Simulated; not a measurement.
Runs of the program on NaCl. The structure is cubic, space group Fm-3m (No. 225). Conventional cell: a = 5.588 Å, b = 5.588 Å, c = 5.588 Å, α = 90.00°, β = 90.00°, γ = 90.00°. Around Cl (site symmetry m-3m) lie 6 Na at 2.79 Å. Na (site symmetry m-3m) has 6 Cl at 2.79 Å as nearest neighbours. The cell is a database's computed one.

| task | level | potentials or basis | cell | k mesh | cutoff (eV) | smearing | basis error allowed | gap on the mesh (eV) | pressure (GPa) | relaxed volume (Å³/atom) |
| --- | --- | --- | --- | --- | --- | --- | --- | --- | --- | --- |
| single point | PBE0 | all-electron PAW datasets made for the crystal | as given | 6 × 6 × 6 | 200 | fermi-dirac 0.05 eV | - | 7.32 | 0.9 | - |
| single point | PBE | all-electron PAW datasets made for the crystal | as given | 6 × 6 × 6 | 180 | fermi-dirac 0.05 eV | - | 5.22 | 1.6 | - |
| single point | HSE06 | all-electron PAW datasets made for the crystal | as given | 6 × 6 × 6 | 200 | fermi-dirac 0.05 eV | - | 6.60 | 0.9 | - |
| single point | PBE | all-electron LAPW, scalar-relativistic | as given | 8 × 8 × 8 | 169 | gaussian 0.05 eV | 0.001 eV/atom | 5.22 | 1.6 | - |
| single point | PBEsol | all-electron LAPW, scalar-relativistic | as given | 8 × 8 × 8 | 169 | gaussian 0.02 eV | 0.001 eV/atom | (c) | 0.2 | - |
| relaxation of cell and atoms | PBEsol | all-electron LAPW, scalar-relativistic | relaxed | 8 × 8 × 8 | - | fermi-dirac 0.05 eV | 0.001 eV/atom | 5.01 | 0.0 | 21.98 |
| band structure | r2SCAN | all-electron LAPW, scalar-relativistic | as given | 8 × 8 × 8 | 169 | fermi-dirac 0.05 eV | 0.001 eV/atom | (b) | 0.3 | - |
| relaxation of cell and atoms | PBE | all-electron LAPW, scalar-relativistic | relaxed | 8 × 8 × 8 | - | fermi-dirac 0.05 eV | 0.001 eV/atom | (a) | 0.0 | 23.07 |

Alike in all rows: no spin polarisation.

Question: Fill in the values left out.

Answer: (a) 5.00; (b) 6.01; (c) 5.04.

A k mesh can miss the band edges.

The runs don't all hold the same shells in valence.

Wall time of the runs with 2 atoms in the input: PBE single point (2 runs), 2.5 to 2.9 s each; PBEsol single point, 2.8 s; PBEsol cell relaxation, 6.3 s; PBE cell relaxation, 7.4 s; r2SCAN band structure, 7.4 s; PBE0 single point, 49 s; HSE06 single point, 51 s. They ran on one thread of Arm Neoverse V1 or Arm Neoverse V2. Launch command: `dft run input.yaml --threads 1 --pin off --max-ram 3072MiB --backend cpu --events-out ev --progress --plain --runs-dir out`. This isn't a like-for-like benchmark. The hosts were shared, and the program was a development build.
